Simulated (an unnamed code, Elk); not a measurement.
# Ga by two all-electron programs

```xyz
4
Lattice="2.2553 -3.8224 0.0000 2.2553 3.8224 0.0000 0.0000 0.0000 4.5167" Properties=species:S:1:pos:R:3 pbc="T T T"
Ga    2.2553    2.6566    0.3546
Ga    2.2553   -1.1658    1.9038
Ga    2.2553   -2.6566    4.1621
Ga    2.2553    1.1658    2.6129
```

Atom numbers follow the list: Ga1, Ga2, Ga3, Ga4.

Conventional cell: a = 4.511 Å, b = 7.645 Å, c = 4.517 Å, α = 90.00°, β = 90.00°, γ = 90.00°. Around Ga (atom 1) lie 7 Ga at 2.44 to 2.79 Å.

The cell is COD entry 9008562, as deposited and not checked against the literature; nothing was relaxed.

Levels of theory: DFT, PBE, all-electron LAPW, scalar-relativistic (unnamed code); DFT, PBE, all-electron APW+lo, Dirac cores, scalar-relativistic bands (Elk 11.2.3 with local patches).

For LAPW: a Γ-centred 11×11×9 k mesh, Fermi–Dirac smearing of 0.03 eV, basis error target 1 meV/atom, no spin polarisation. Elk uses a Γ-centred 9×9×7 k mesh, Fermi–Dirac smearing of 0.0272 eV, R·Kmax = 8 on the mean sphere radius, lmax = 10.

Levels are in eV from the Fermi level of each run, named by the unnamed code's filling and matched by band index.

(1) Give the gap or its absence and band levels at some symmetry points as each program finds them.

(2) How closely do the listed levels (all under 8 eV) agree, and where least?

## Answers

(1) Gap: none: bands cross the Fermi level, a metal.
```
                                           quantity  unnamed    Elk  difference
third level below zero at C0 (-0.337, 0.663, 0.000)  -0.976  -0.974      +0.002
  highest filled level at C0 (-0.337, 0.663, 0.000)  -0.095  -0.091      +0.004
    lowest empty level at C0 (-0.337, 0.663, 0.000)   1.005   1.010      +0.005
     third empty level at C0 (-0.337, 0.663, 0.000)   2.744   2.748      +0.004
 third level below zero at Σ0 (0.337, 0.337, 0.000)  -0.976  -0.974      +0.002
   highest filled level at Σ0 (0.337, 0.337, 0.000)  -0.095  -0.091      +0.004
     lowest empty level at Σ0 (0.337, 0.337, 0.000)   1.005   1.010      +0.005
      third empty level at Σ0 (0.337, 0.337, 0.000)   2.744   2.748      +0.004
 third level below zero at A0 (0.337, 0.337, 0.500)  -6.106  -6.100      +0.006
   highest filled level at A0 (0.337, 0.337, 0.500)  -3.705  -3.693      +0.012
     lowest empty level at A0 (0.337, 0.337, 0.500)   4.105   4.108      +0.003
      third empty level at A0 (0.337, 0.337, 0.500)   5.071   5.081      +0.010
```

(2) On average within 5 meV; the largest difference is 12 meV, for the highest filled level at A0 (0.337, 0.337, 0.500). Mesh, smearing or basis can differ between the runs, so the differences give a measure of numerical error and don't rank the programs.

Wall time with 4 atoms in the input: unnamed code, 3.9 min on one thread of Intel Xeon Platinum 8488C (Sapphire Rapids). Time covers all that its run computed. The hosts were shared with other jobs. The unnamed code was a development build.
